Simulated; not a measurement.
# TiWC2 (R-3m): notebook

Runs on TiWC2. Level: LDA. Tasks: single point, equation of state.

Program: an electronic-structure code. These are calculated values, not measurements. Logs are shortened: lines on timing, memory, paths and dates and some standing lists are left out, and cuts for length are marked.

**1. The crystal as given**

Symmetry: R-3m, No. 166, trigonal system. Conventional cell: a = 3.069 Å, b = 3.069 Å, c = 15.167 Å, α = 90.00°, β = 90.00°, γ = 120.00°. W (site symmetry -3m) is surrounded by 6 C at 2.18 Å. Ti (site symmetry -3m) is surrounded by 6 C at 2.17 Å. Around C (site symmetry 3m) lie 3 Ti at 2.17 Å and 3 W at 2.18 Å.

The cell comes from a database or a generator and needn't be the stable form of this composition.

**2. Single point, LDA, 9.69 Å³/atom (volume scaled by 0.94)**

input.yaml

```yaml
crystal:
  lattice:
    - [1.5031011944, 0.8678158791, 4.9523010517]
    - [-1.5031011944, 0.8678158791, 4.9523010517]
    - [0.0, -1.7356317584, 4.9523010517]
  atoms:
    - { symbol: W, position: [0.0, 0.0, 0.0] }
    - { symbol: Ti, position: [0.5, 0.5, 0.5] }
    - { symbol: C, position: [0.750628, 0.750628, 0.750628] }
    - { symbol: C, position: [0.249372, 0.249372, 0.249372] }
kpoints:
  mp_grid: { grid: [10, 10, 10] }
scf:
  occupations: { method: fermi_dirac, width: 0.05 }
hamiltonian:
  xc: lda
  pseudopotentials: { kind: all_electron, lapw: { basis_error: 0.002 } }
output:
  forces: true
  stress: true
  eigenvalues: true
```

Potentials or basis: all-electron LAPW, scalar-relativistic.

Run with:

```bash
$ dft run input.yaml --threads 2 --pin off --max-ram 8192MiB --backend cpu --events-out ev --progress --plain --runs-dir out
```

The program printed:

```text
Warning: RAYON_NUM_THREADS=2 ignored (pool sized by the plan → 2); use --threads N
LAPW: plane waves up to 9.277 Å⁻¹, error target 2.0e-3 eV per atom; small_component_spin mean_spin; C in spheres of 0.874 Å, 6 of its electrons in bands, Dirac shells []; Ti in spheres of 1.252 Å, 12 of its electrons in bands, Dirac shells []; W in spheres of 1.263 Å, 44 of its electrons in bands, Dirac shells [] (how accurate: hamiltonian.pseudopotentials.lapw.basis_error, Limitations)
Engine: dft, x86_64-unknown-linux-gnu
Pseudopotentials: kind: all_electron
Pseudopotential: W, LAPW, valence charge 44, lapw/all_electron/scalar/gaussian/W, Koelling and Harmon's equation, gaussian nucleus
Pseudopotential: Ti, LAPW, valence charge 12, lapw/all_electron/scalar/gaussian/Ti, Koelling and Harmon's equation, gaussian nucleus
Pseudopotential: C, LAPW, valence charge 6, lapw/all_electron/scalar/gaussian/C, Koelling and Harmon's equation, gaussian nucleus
Functional definition: SPW92
  exchange = slater_x
  correlation = pw_c
Crystal: 4 atoms, lattice volume = 38.759 Å³
Basis set: ecut = 327.86624344534147 eV, 525 PW (Γ), FFT grids on a1−a3, a2−a3, a3, exchange–correlation at level 2
Bands: 41, of which v1, the nominal top of the filled ones, is band 34 counted from 1 (33 counted from 0)
Symmetry: 12 space group operations
Space group: R-3m (ITA 166), of the structure as read, at distance tolerance 3.4e-5 Å
k-points: 116 of 1000
Non-local potential: W, projectors of the file, none
Non-local potential: Ti, projectors of the file, none
Non-local potential: C, projectors of the file, none
Initial density: superposition of atomic densities (chi_scale 0.1, normalization cell, long waves kept (reshape's long-wave potential 0.00 eV rms))
Initial wavefunctions: plane waves of lowest kinetic energy (no species holds an atomic orbital)
Functional: x = slater, c = lda
iter 1 solved again at ethr=1.95e-2 eV; its pass at ethr=1.00e-1 eV (dr2=1.32e1 eV) is discarded
SCF iter   1: F=—  HF=-464196.162044 eV  |F-HF|=—  |Δ(HF+E_count)|=         —  Δρ=1.60e-1  dr2=1.32e1  ethr=1.95e-2  ⟨swp⟩=2.0  Hψ=29772  notcnv=0
preconditioner: auto → Kerker (q_TF=auto, 2.996 Å⁻¹)  [metal: Δε(μ)=0.027 eV  Ē_g=23.756 eV  σ=0.050 eV  W_gap=0.14  n_scr=22 (ndim 8)  ℏωp=39.6 eV  f_vac=0.000  D(μ)=0.68/eV (n_scr^D=2)]
SCF iter   2: F=—  HF=-464192.005022 eV  |F-HF|=—  |Δ(HF+E_count)|=    4.16e0  Δρ=3.82e-2  dr2=1.70e0  ethr=1.95e-2  ⟨swp⟩=3.0  Hψ=14394  notcnv=0
SCF iter   3: F=—  HF=-464191.748520 eV  |F-HF|=—  |Δ(HF+E_count)|=   2.57e-1  Δρ=3.63e-2  dr2=6.29e-1  ethr=2.50e-3  ⟨swp⟩=2.9  Hψ=14790  notcnv=0
SCF iter   4: F=—  HF=-464191.609381 eV  |F-HF|=—  |Δ(HF+E_count)|=         —  Δρ=2.26e-2  dr2=3.70e-1  ethr=9.25e-4  ⟨swp⟩=2.0  Hψ=14605  notcnv=0
the basis was enlarged: its passes take 87.1 KiB over the memory plan, 2 of 2 planned eigensolver slots
iter 5 solved again at ethr=3.34e-5 eV; its pass at ethr=5.44e-4 eV (dr2=2.27e-2 eV) is discarded
SCF iter   5: F=—  HF=-464191.577446 eV  |F-HF|=—  |Δ(HF+E_count)|=   3.19e-2  Δρ=6.02e-3  dr2=2.26e-2  ethr=3.34e-5  ⟨swp⟩=2.0  Hψ=23492  notcnv=0
SCF iter   6: F=—  HF=-464191.548030 eV  |F-HF|=—  |Δ(HF+E_count)|=   2.94e-2  Δρ=3.30e-3  dr2=9.99e-3  ethr=3.33e-5  ⟨swp⟩=2.6  Hψ=13986  notcnv=0
SCF iter   7: F=—  HF=-464191.546789 eV  |F-HF|=—  |Δ(HF+E_count)|=   1.24e-3  Δρ=2.24e-3  dr2=3.32e-3  ethr=1.47e-5  ⟨swp⟩=2.1  Hψ=13936  notcnv=0
SCF iter   8: F=—  HF=-464191.545465 eV  |F-HF|=—  |Δ(HF+E_count)|=   1.32e-3  Δρ=8.77e-4  dr2=4.05e-4  ethr=4.88e-6  ⟨swp⟩=2.0  Hψ=13847  notcnv=0
SCF iter   9: F=—  HF=-464191.545286 eV  |F-HF|=—  |Δ(HF+E_count)|=   1.79e-4  Δρ=2.25e-4  dr2=2.48e-5  ethr=5.96e-7  ⟨swp⟩=2.0  Hψ=13851  notcnv=0
SCF iter  10: F=—  HF=-464191.545275 eV  |F-HF|=—  |Δ(HF+E_count)|=   1.17e-5  Δρ=8.21e-5  dr2=5.57e-6  ethr=3.65e-8  ⟨swp⟩=2.8  Hψ=13978  notcnv=0
SCF iter  11: F=—  HF=-464191.545273 eV  |F-HF|=—  |Δ(HF+E_count)|=   1.30e-6  Δρ=2.28e-5  dr2=5.19e-7  ethr=8.20e-9  ⟨swp⟩=2.0  Hψ=13850  notcnv=0
SCF iter  12: F=-464191.545273 eV  HF=-464191.545273 eV  |F-HF|=3.60e-8  |Δ(HF+E_count)|=   6.55e-8  Δρ=4.93e-6  dr2=1.45e-8  ethr=7.64e-10  ⟨swp⟩=2.0  Hψ=13850  notcnv=0
SCF 1 converged in 12 iterations: F = -464191.545273 eV  dr2 = 1.45e-8
SCF converged after 12 iterations
Free energy (F): -464191.545273 eV
Harris-Foulkes:  -464191.545273 eV  (|F-HF|=3.60e-8)
Internal energy: -464191.538005 eV  (E = F + TS)
E sigma→0 (E₀):  -464191.541639 eV
Entropy (-TS):   -0.007268 eV (-1.817 meV/atom)
Fermi energy:    22.540223 eV
--- Per-component energies (eV) ---
  E_band       = -5573.876873
  E_kinetic    = 516914.483688
  E_xc         = -9955.934149
  E_electrostatic = -971150.087543  (all electrons and nuclei)
  E_smearing   = -0.007268  (= −TS)
  E_closure    = 0.000000  (closes the sum)
  E_atoms      = -464148.958869  (free atoms, spherical and without spin; not in F)
  Σ components = -464191.545273   (vs F -464191.545273, Δ=0.00e0)
  Basis errors (estimates in eV, not in F): energy 6.3e-4 per atom: plane waves 5.7e-4 (3.2e-4 summed), levels above the bands 8.0e-50, relativity 9.0e-9, radial functions 6.2e-5, core shells 1.6e-6; eigenvalues (radial functions only) 6.4e-6; not estimated: angular momenta, meshes, grids; target (lapw.basis_error) 2.0e-3; muffin-tin radii C 0.874 Å, Ti 1.252 Å, W 1.263 Å
--- Forces (eV/Å), atoms counted from 1 ---
  atom   1  W     -0.00000000     0.00000000    -0.00000000
  atom   2  Ti     0.00000000     0.00000000     0.00000000
  atom   3  C      0.00000000    -0.00000000     0.18507938
  atom   4  C      0.00000000     0.00000000    -0.18507938
  max |Σ_I F_I| component: 6.57e-32 eV/Å
--- Stress (GPa, compression-positive) ---
        5.392923       0.000000       0.000000
        0.000000       5.392923       0.000000
        0.000000       0.000000       4.539014
  P = ⅓ Tr σ = 5.1083 GPa (51.083 kbar)
--- Band table (eV; the first three rows and the last of 116) ---
  k-point 0: bands = ["-395.3485", "-395.3485", "-395.3231", "-240.2787", "-240.2787", "-210.9569", "-210.9569", "-210.9315", "-210.9315", "-210.9313", "-52.3308", "-34.1223", "-16.6678", "-16.4160", "-16.4160", "-10.8596", "-10.4825", "-10.4825", "-6.5946", "-6.5571", "-6.5547", "-6.5547", "-6.5385", "-6.5305", "-6.5305", "7.7793", "12.4078", "14.0413", "17.0356", "17.0356", "21.1078", "21.1078", "21.1857", "22.5651", "22.6594", "22.6594", "22.8992", "22.8992", "24.5156", "24.5156", "25.8321"]
  k-point 1: bands = ["-395.3485", "-395.3485", "-395.3231", "-240.2787", "-240.2787", "-210.9569", "-210.9569", "-210.9315", "-210.9315", "-210.9313", "-52.3271", "-34.1160", "-16.6561", "-16.4777", "-16.4300", "-10.8533", "-10.5300", "-10.4929", "-6.5926", "-6.5593", "-6.5549", "-6.5539", "-6.5377", "-6.5316", "-6.5307", "8.0458", "12.1688", "14.3417", "17.1154", "17.1902", "20.2795", "20.6615", "20.7280", "21.2249", "22.4451", "23.1802", "23.9253", "24.3448", "24.4358", "25.0335", "25.6530"]
  k-point 2: bands = ["-395.3485", "-395.3485", "-395.3231", "-240.2787", "-240.2787", "-210.9569", "-210.9569", "-210.9315", "-210.9315", "-210.9313", "-52.3174", "-34.0996", "-16.6375", "-16.6242", "-16.4666", "-10.8370", "-10.6528", "-10.5200", "-6.5875", "-6.5652", "-6.5555", "-6.5516", "-6.5355", "-6.5343", "-6.5312", "8.7752", "11.7108", "15.0377", "17.2022", "17.5646", "18.4159", "19.7117", "19.9178", "21.2639", "22.8482", "24.0011", "24.1293", "24.3091", "25.2933", "25.4555", "27.0791"]
  k-point 115: bands = ["-395.3485", "-395.3485", "-395.3231", "-240.2787", "-240.2787", "-210.9569", "-210.9569", "-210.9315", "-210.9315", "-210.9313", "-52.3308", "-34.1228", "-16.6528", "-16.4159", "-16.4159", "-10.8937", "-10.4828", "-10.4828", "-6.5946", "-6.5571", "-6.5549", "-6.5549", "-6.5385", "-6.5306", "-6.5306", "8.7468", "10.2239", "16.8908", "17.7260", "17.7260", "18.2054", "19.5081", "19.5081", "22.0575", "22.0575", "23.3322", "23.3322", "23.8671", "24.1109", "27.4062", "27.4062"]
```

It took 35 s on 2 threads of AMD EPYC 7R13 (Zen 3), shared host; peak memory 0.81 GiB.

What came out:

| Quantity | Value |
| --- | --- |
| Free energy | -464191.5453 eV |
| Pressure | 5.1 GPa |
| Largest force | 0.185 eV/Å |
| Band gap on the k mesh | none (metal or under the smearing width) |

**3. Single point, LDA, 9.90 Å³/atom (volume scaled by 0.96)**

Changes to input.yaml since step 2:

```diff
@@ -2,5 +2,5 @@
   lattice:
-    - [1.5031011944, 0.8678158791, 4.9523010517]
-    - [-1.5031011944, 0.8678158791, 4.9523010517]
-    - [0.0, -1.7356317584, 4.9523010517]
+    - [1.5136867628, 0.8739274599, 4.9871775603]
+    - [-1.5136867628, 0.8739274599, 4.9871775603]
+    - [0.0, -1.74785492, 4.9871775603]
   atoms:
```

Potentials or basis: all-electron LAPW, scalar-relativistic.

Run with:

```bash
$ dft run input.yaml --threads 2 --pin off --max-ram 8192MiB --backend cpu --events-out ev --progress --plain --runs-dir out
```

Wall time 34 s (2 threads of AMD EPYC 7R13 (Zen 3), shared host); peak memory 0.82 GiB.

The run converged. Its results:

```
Free energy            : -464191.5519 eV
Pressure               : -2.4 GPa
Largest force          : 0.079 eV/Å
Band gap on the k mesh : none (metal or under the smearing width)
```

**4. Single point, LDA, 10.10 Å³/atom (volume scaled by 0.98)**

Changes to input.yaml since step 3:

```diff
@@ -2,5 +2,5 @@
   lattice:
-    - [1.5136867628, 0.8739274599, 4.9871775603]
-    - [-1.5136867628, 0.8739274599, 4.9871775603]
-    - [0.0, -1.74785492, 4.9871775603]
+    - [1.5241263117, 0.8799547363, 5.0215729752]
+    - [-1.5241263117, 0.8799547363, 5.0215729752]
+    - [0.0, -1.7599094728, 5.0215729752]
   atoms:
```

Run with:

```bash
$ dft run input.yaml --threads 2 --pin off --max-ram 8192MiB --backend cpu --events-out ev --progress --plain --runs-dir out
```

Run time: 39 s. Hardware: 2 threads of AMD EPYC 7R13 (Zen 3), shared host; peak memory 0.8 GiB.

Results (log left out):

* Free energy: -464191.5218 eV
* Pressure: -9.1 GPa
* Largest force: 0.019 eV/Å
* Band gap on the k mesh: none (metal or under the smearing width)

**5. Single point, LDA, 10.31 Å³/atom**

Changes to input.yaml since step 4:

```diff
@@ -2,5 +2,5 @@
   lattice:
-    - [1.5241263117, 0.8799547363, 5.0215729752]
-    - [-1.5241263117, 0.8799547363, 5.0215729752]
-    - [0.0, -1.7599094728, 5.0215729752]
+    - [1.5344247749, 0.8859005568, 5.0555035516]
+    - [-1.5344247749, 0.8859005568, 5.0555035516]
+    - [0.0, -1.7718011137, 5.0555035516]
   atoms:
```

Run with:

```bash
$ dft run input.yaml --threads 2 --pin off --max-ram 8192MiB --backend cpu --events-out ev --progress --plain --runs-dir out
```

It took 48 s on 2 threads of AMD EPYC 7R13 (Zen 3), shared host; peak memory 0.81 GiB.

Results (log left out):

| Item | Value |
| --- | --- |
| Free energy | -464191.4588 eV |
| Pressure | -15.2 GPa |
| Largest force | 0.110 eV/Å |
| Band gap on the k mesh | none (metal or under the smearing width) |

**6. Single point, LDA, 10.51 Å³/atom (volume scaled by 1.02)**

Changes to input.yaml since step 5:

```diff
@@ -2,5 +2,5 @@
   lattice:
-    - [1.5344247749, 0.8859005568, 5.0555035516]
-    - [-1.5344247749, 0.8859005568, 5.0555035516]
-    - [0.0, -1.7718011137, 5.0555035516]
+    - [1.5445868245, 0.8917676189, 5.0889846833]
+    - [-1.5445868245, 0.8917676189, 5.0889846833]
+    - [0.0, -1.7835352379, 5.0889846833]
   atoms:
```

Potentials or basis: all-electron LAPW, scalar-relativistic.

Run with:

```bash
$ dft run input.yaml --threads 2 --pin off --max-ram 8192MiB --backend cpu --events-out ev --progress --plain --runs-dir out
```

Run time: 37 s. Hardware: 2 threads of AMD EPYC 7R13 (Zen 3), shared host; peak memory 0.8 GiB.

It converged, with:

```
Free energy            : -464191.3664 eV
Pressure               : -20.6 GPa
Largest force          : 0.193 eV/Å
Band gap on the k mesh : none (metal or under the smearing width)
```

**7. Single point, LDA, 10.72 Å³/atom (volume scaled by 1.04)**

Changes to input.yaml since step 6:

```diff
@@ -2,5 +2,5 @@
   lattice:
-    - [1.5445868245, 0.8917676189, 5.0889846833]
-    - [-1.5445868245, 0.8917676189, 5.0889846833]
-    - [0.0, -1.7835352379, 5.0889846833]
+    - [1.5546168901, 0.89755848, 5.1220309643]
+    - [-1.5546168901, 0.89755848, 5.1220309643]
+    - [0.0, -1.79511696, 5.1220309643]
   atoms:
```

Run with:

```bash
$ dft run input.yaml --threads 2 --pin off --max-ram 8192MiB --backend cpu --events-out ev --progress --plain --runs-dir out
```

Run time: 42 s. Hardware: 2 threads of AMD EPYC 7R13 (Zen 3), shared host; peak memory 0.79 GiB.

Results (log left out):

| Quantity | Value |
| --- | --- |
| Free energy | -464191.2475 eV |
| Pressure | -25.5 GPa |
| Largest force | 0.270 eV/Å |
| Band gap on the k mesh | none (metal or under the smearing width) |

**8. Single point, LDA, 10.93 Å³/atom (volume scaled by 1.06)**

Changes to input.yaml since step 7:

```diff
@@ -2,5 +2,5 @@
   lattice:
-    - [1.5546168901, 0.89755848, 5.1220309643]
-    - [-1.5546168901, 0.89755848, 5.1220309643]
-    - [0.0, -1.79511696, 5.1220309643]
+    - [1.5645191755, 0.9032755671, 5.154656245]
+    - [-1.5645191755, 0.9032755671, 5.154656245]
+    - [0.0, -1.8065511343, 5.154656245]
   atoms:
```

Run with:

```bash
$ dft run input.yaml --threads 2 --pin off --max-ram 8192MiB --backend cpu --events-out ev --progress --plain --runs-dir out
```

It took 41 s on 2 threads of AMD EPYC 7R13 (Zen 3), shared host; peak memory 0.8 GiB.

Results (log left out):

```
Free energy            : -464191.1049 eV
Pressure               : -29.8 GPa
Largest force          : 0.341 eV/Å
Band gap on the k mesh : none (metal or under the smearing width)
```

**9. Equation of state, LDA**

Potentials or basis: all-electron LAPW, scalar-relativistic.

This step only gathers the single runs of the series.

Results:

```yaml
Equilibrium_volume: 9.83 Å³/atom
Bulk_modulus_at_fixed_shape_and_positions: 352 GPa
Pressure_derivative_of_the_bulk_modulus: 4.2
```

Energy against volume, from the lowest point:
```csv
volume (Å³/atom),energy (meV/atom)
9.690,1.65
9.896,0.00
10.102,7.52
10.308,23.25
10.514,46.36
10.721,76.08
10.927,111.73
```

Caveat: the cell was scaled at fixed shape and fractional positions, which overstates the stiffness of a crystal with free parameters, most of all of layers and chains. Spin-orbit coupling is left out, which matters for the levels of W.
